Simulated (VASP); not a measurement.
# Sr3MgPtO6 (R-3c) in VASP: single point with PBE

Aim: the single point of Sr3MgPtO6 with PBE.

All numbers are computed with VASP 6.6.1; they aren't measurements. Logs are shortened: lines on timing, memory, paths and dates and some standing lists are left out, and cuts for length are marked.

## (1) The structure

Symmetry: R-3c, No. 167, trigonal system. The conventional cell has a = 9.643 Å, b = 9.643 Å, c = 11.111 Å, α = 90.00°, β = 90.00°, γ = 120.00°. Around Sr (site symmetry 2) lie 8 O at 2.46 to 2.73 Å. Mg (site symmetry 32) is surrounded by 6 O at 2.17 Å. Around Pt (site symmetry -3) lie 6 O at 2.04 Å. Around O (site symmetry 1) lie 1 Pt at 2.04 Å and 1 Mg at 2.17 Å.

## (2) Single point, PBE

INCAR reads:

```
SYSTEM = Sr3MgPtO6
  ALGO = Fast
  EDIFF = 1E-6
  ENCUT = 520
  GGA = PE
  ISIF = 2
  ISMEAR = -1
  LASPH = .TRUE.
  LCHARG = .TRUE.
  LELF = .TRUE.
  LREAL = Auto
  LVHAR = .TRUE.
  LWAVE = .FALSE.
  NBANDS = 95
  NELM = 100
  PREC = Accurate
  SIGMA = 0.02
```

KPOINTS reads:

```
k-points
0
G
  3 3 3
  0 0 0
```

POSCAR reads:

```
Sr3MgPtO6
1.0
    4.8216000000      2.7837520579      3.7037333333
   -4.8216000000      2.7837520579      3.7037333333
    0.0000000000     -5.5675041158      3.7037333333
Sr Mg Pt O
6 2 2 12
Direct
    0.6156070908      0.8843929092      0.2500000000
    0.2500000000      0.6156070908      0.8843929092
    0.8843929092      0.2500000000      0.6156070908
    0.3843929092      0.1156070908      0.7500000000
    0.7500000000      0.3843929092      0.1156070908
    0.1156070908      0.7500000000      0.3843929092
    0.2500000000      0.2500000000      0.2500000000
    0.7500000000      0.7500000000      0.7500000000
    0.0000000000      0.0000000000      0.0000000000
    0.5000000000      0.5000000000      0.5000000000
    0.2898162994      0.9641695406      0.0940263880
    0.0940263880      0.2898162994      0.9641695406
    0.9641695406      0.0940263880      0.2898162994
    0.4059736120      0.5358304594      0.2101837006
    0.5358304594      0.2101837006      0.4059736120
    0.2101837006      0.4059736120      0.5358304594
    0.7101837006      0.0358304594      0.9059736120
    0.9059736120      0.7101837006      0.0358304594
    0.0358304594      0.9059736120      0.7101837006
    0.5940263880      0.4641695406      0.7898162994
    0.4641695406      0.7898162994      0.5940263880
    0.7898162994      0.5940263880      0.4641695406
```

Potentials or basis: VASP PAW PBE potentials, release 64 (Sr_sv, Mg, Pt, O).

On the command line:

```sh
> cat potpaw_PBE.64/Sr_sv/POTCAR potpaw_PBE.64/Mg/POTCAR potpaw_PBE.64/Pt/POTCAR potpaw_PBE.64/O/POTCAR > POTCAR
> mpirun -np 1 vasp_std > vasp.out
```

OUTCAR:

```text
SYSTEM = Sr3MgPtO6
   EDIFF = 1E-6
   ENCUT = 520
   GGA = PE
   ISIF = 2
   ISMEAR = -1
   LASPH = .TRUE.
   LREAL = Auto
   NELM = 100
   PREC = Accurate

 ion  position               nearest neighbor table
   1  0.616  0.884  0.250-  11 2.46  15 2.46  17 2.64  21 2.64  14 2.67  13 2.67  18 2.73  22 2.73
                             9 3.21  10 3.21   7 3.53   8 3.59   8 3.59   5 3.59   6 3.59   5 3.59
   2  0.250  0.616  0.884-  12 2.46  14 2.46  18 2.64  20 2.64  16 2.67  11 2.67  21 2.73  19 2.73
                            10 3.21   9 3.21   7 3.53   6 3.59   6 3.59   8 3.59   4 3.59   4 3.59
   3  0.884  0.250  0.616-  16 2.46  13 2.46  22 2.64  19 2.64  12 2.67  15 2.67  17 2.73  20 2.73
                             9 3.21  10 3.21   7 3.53   5 3.59   5 3.59   8 3.59   4 3.59   8 3.59
   4  0.384  0.116  0.750-  17 2.46  21 2.46  11 2.64  15 2.64  20 2.67  19 2.67  12 2.73  16 2.73
                             9 3.21  10 3.21   8 3.53   7 3.59   7 3.59   3 3.59   2 3.59   2 3.59
   5  0.750  0.384  0.116-  18 2.46  20 2.46  12 2.64  14 2.64  22 2.67  17 2.67  15 2.73  13 2.73
                            10 3.21   9 3.21   8 3.53   3 3.59   3 3.59   1 3.59   7 3.59   1 3.59
   6  0.116  0.750  0.384-  22 2.46  19 2.46  16 2.64  13 2.64  18 2.67  21 2.67  11 2.73  14 2.73
                             9 3.21  10 3.21   8 3.53   2 3.59   2 3.59   1 3.59   7 3.59   7 3.59
   7  0.250  0.250  0.250-  13 2.17  14 2.17  12 2.17  16 2.17  15 2.17  11 2.17   9 2.78  10 2.78
                             2 3.53   3 3.53   1 3.53   4 3.59   4 3.59   5 3.59   6 3.59   6 3.59
   8  0.750  0.750  0.750-  19 2.17  20 2.17  18 2.17  22 2.17  21 2.17  17 2.17   9 2.78  10 2.78
                             5 3.53   6 3.53   4 3.53   1 3.59   1 3.59   3 3.59   2 3.59   3 3.59
   9  0.000  0.000  0.000-  13 2.04  19 2.04  18 2.04  12 2.04  11 2.04  17 2.04   7 2.78   8 2.78
                             1 3.21   4 3.21   3 3.21   6 3.21   5 3.21   2 3.21
  10  0.500  0.500  0.500-  14 2.04  20 2.04  16 2.04  22 2.04  21 2.04  15 2.04   7 2.78   8 2.78
                             1 3.21   4 3.21   2 3.21   5 3.21   3 3.21   6 3.21
  11  0.290  0.964  0.094-   9 2.04   7 2.17   1 2.46   4 2.64   2 2.67   6 2.73
  12  0.094  0.290  0.964-   9 2.04   7 2.17   2 2.46   5 2.64   3 2.67   4 2.73
  13  0.964  0.094  0.290-   9 2.04   7 2.17   3 2.46   6 2.64   1 2.67   5 2.73
  14  0.406  0.536  0.210-  10 2.04   7 2.17   2 2.46   5 2.64   1 2.67   6 2.73
  15  0.536  0.210  0.406-  10 2.04   7 2.17   1 2.46   4 2.64   3 2.67   5 2.73
  16  0.210  0.406  0.536-  10 2.04   7 2.17   3 2.46   6 2.64   2 2.67   4 2.73
  17  0.710  0.036  0.906-   9 2.04   8 2.17   4 2.46   1 2.64   5 2.67   3 2.73
  18  0.906  0.710  0.036-   9 2.04   8 2.17   5 2.46   2 2.64   6 2.67   1 2.73
  19  0.036  0.906  0.710-   9 2.04   8 2.17   6 2.46   3 2.64   4 2.67   2 2.73
  20  0.594  0.464  0.790-  10 2.04   8 2.17   5 2.46   2 2.64   4 2.67   3 2.73
  21  0.464  0.790  0.594-  10 2.04   8 2.17   4 2.46   1 2.64   6 2.67   2 2.73
  22  0.790  0.594  0.464-  10 2.04   8 2.17   6 2.46   3 2.64   5 2.67   1 2.73

  LATTYP: Found a trigonal (rhomboedric) cell.
 ALAT       =     6.6869083053
 COS(alpha) =    -0.0398282609

  Lattice vectors:

 A1 = (   4.8216000000,   2.7837520579,   3.7037333333)
 A2 = (  -4.8216000000,   2.7837520579,   3.7037333333)
 A3 = (   0.0000000000,  -5.5675041158,   3.7037333333)

[... 171 lines left out ...]
  Fermi-wavevector in a.u.,A,eV,Ry     =   1.319002  2.492552 23.670959  1.739766
  Thomas-Fermi vector in A             =   2.448931
   LORBIT       =      0    0 simple, 1 ext, 2 COOP (PROOUT), +10 PAW based schemes
   GGA     = PE    functional components
   LHFCALC =     F    Hartree Fock is set to
   AEXX    =    0.0000 exact exchange contribution
   IVDW    =     0    specifies the selected vdW correction
   LEPSILON=     F    determine dielectric tensor
   LRPA    =     F    only Hartree local field effects (RPA)
 non-spin polarized calculation
 RMM-DIIS sequential band-by-band and
  energy-cutoff  :      520.00
  volume of cell :      298.27
 maximum number of plane-waves:      8042
 NGX is ok and might be reduce to    50
   NGX = 25   NGY = 25   NGZ = 25

 number of electron     156.0000053 magnetization

 Free energy of the ion-electron system (eV)
  ---------------------------------------------------
  ext. energy  EPLUGINS =         0.00000000
  ---------------------------------------------------
  free energy    TOTEN  =      -134.17527502 eV

  energy without entropy =     -134.17527502  energy(sigma->0) =     -134.17527502

 E-fermi :   4.1834     XC(G=0): -10.7069

 val. band max:        3.6795024421   @ k =   0.0000   0.0000   0.0000
 cond. band min:       6.3398782439   @ k =   0.3333  -0.0000   0.0000
 fundamental gap:      2.6603758018
 Fermi energy:         4.1834279406

 k-point     1 :       0.0000    0.0000    0.0000
  band No.  band energies     occupation
      1     -29.5113      2.00000
      2     -29.4408      2.00000
      3     -29.4408      2.00000
      4     -29.4071      2.00000
      5     -29.4071      2.00000
      6     -29.3902      2.00000
[... 547 lines left out ...]
     89       9.9535      0.00000
     90      10.0812      0.00000
 [bands above 90 left out]

------------------------ aborting loop because EDIFF is reached ----------------------------------------

  FORCE on cell =-STRESS in cart. coord.  units (eV):
  Direction    XX          YY          ZZ          XY          YZ          ZX
  --------------------------------------------------------------------------------------
  -------------------------------------------------------------------------------------
  Total        5.8340298      5.8340298      7.0253104     -0.0000000      0.0000000      0.0000000
  in kB       31.3376577     31.3376577     37.7366556     -0.0000000      0.0000000      0.0000000
  external PRESSURE =      33.4706570 kB  Pullay stress =       0.0000000 kB

 VOLUME and BASIS-vectors are now :
 -----------------------------------------------------------------------------
  energy-cutoff  :      520.00
  volume of cell :      298.27
      direct lattice vectors                 reciprocal lattice vectors
     4.821600000  2.783752058  3.703733333     0.103700017  0.059871232  0.089999280
    -4.821600000  2.783752058  3.703733333    -0.103700017  0.059871232  0.089999280
     0.000000000 -5.567504116  3.703733333     0.000000000 -0.119742465  0.089999280

 POSITION                                       TOTAL-FORCE (eV/Angst)
 -----------------------------------------------------------------------------------
     -1.29598      2.78375      6.48153         0.018459     -0.000000      0.000000
     -1.76281     -2.51423      6.48153        -0.009229      0.015986      0.000000
      3.05879     -0.26953      6.48153        -0.009229     -0.015986      0.000000
      1.29598     -2.78375      4.62967        -0.018459     -0.000000      0.000000
      1.76281      2.51423      4.62967         0.009229     -0.015986      0.000000
     -3.05879      0.26953      4.62967         0.009229      0.015986      0.000000
[... 14 lines left out ...]
     -1.57014      0.18354      6.84454         0.022268     -0.004091      0.055504
      0.94402      1.26801      6.84454        -0.014677     -0.017239      0.055504
 -----------------------------------------------------------------------------------
    total drift:                                0.000000      0.000000     -0.000000

  FREE ENERGIE OF THE ION-ELECTRON SYSTEM (eV)
  ---------------------------------------------------
  free  energy   TOTEN  =      -134.1752750222 eV

  energy  without entropy=     -134.1752750222  energy(sigma->0) =     -134.17527502
```

OSZICAR:

```text
N       E                     dE             d eps       ncg     rms          rms(c)
DAV:   1     0.110609732153E+04    0.11061E+04   -0.82413E+04  1140   0.159E+03
DAV:   2    -0.622133819290E+02   -0.11683E+04   -0.11267E+04  1342   0.373E+02
DAV:   3    -0.156416478410E+03   -0.94203E+02   -0.93401E+02  1408   0.100E+02
[... 15 lines left out ...]
RMM:  19    -0.134175267362E+03   -0.12552E-04   -0.94077E-05  2189   0.209E-02    0.870E-03
RMM:  20    -0.134175269912E+03   -0.25495E-05   -0.54252E-05  1991   0.147E-02    0.495E-03
RMM:  21    -0.134175272534E+03   -0.26218E-05   -0.26323E-05  1765   0.950E-03    0.362E-03
RMM:  22    -0.134175274852E+03   -0.23183E-05   -0.15674E-05  1434   0.662E-03    0.132E-03
RMM:  23    -0.134175275022E+03   -0.17032E-06   -0.38141E-06  1176   0.452E-03
   1 F= -.13417528E+03 E0= -.13417528E+03  d E =-.548502E-12
```

Wall time 6.2 min (1 thread of Intel Xeon 6975P-C (Granite Rapids), shared host); peak memory 0.42 GiB.

Results:

| Quantity | Value |
| --- | --- |
| Free energy | -134.1753 eV |
| Pressure | 3.3 GPa |
| Largest force | 0.060 eV/Å |
| Band gap on the k mesh | 2.66 eV, indirect (least direct gap 2.67 eV) |

Forces in eV/Å, atoms in the order of the input:
```
Sr   0.018  0.000  0.000
Sr  -0.009  0.016  0.000
Sr  -0.009 -0.016  0.000
Sr  -0.018  0.000  0.000
Sr   0.009 -0.016  0.000
Sr   0.009  0.016  0.000
Mg   0.000  0.000  0.000
Mg   0.000  0.000  0.000
Pt   0.000  0.000  0.000
Pt   0.000  0.000  0.000
O   -0.022 -0.004  0.056
O    0.015 -0.017  0.056
O    0.008  0.021  0.056
O    0.008 -0.021 -0.056
O   -0.022  0.004 -0.056
O    0.015  0.017 -0.056
O    0.022  0.004 -0.056
O   -0.015  0.017 -0.056
O   -0.008 -0.021 -0.056
O   -0.008  0.021  0.056
O    0.022 -0.004  0.056
O   -0.015 -0.017  0.056
```

Caveat: spin-orbit coupling is left out, which moves the levels of the heavy elements; an odd mesh through Γ misses points on the zone boundary, where band edges often lie.
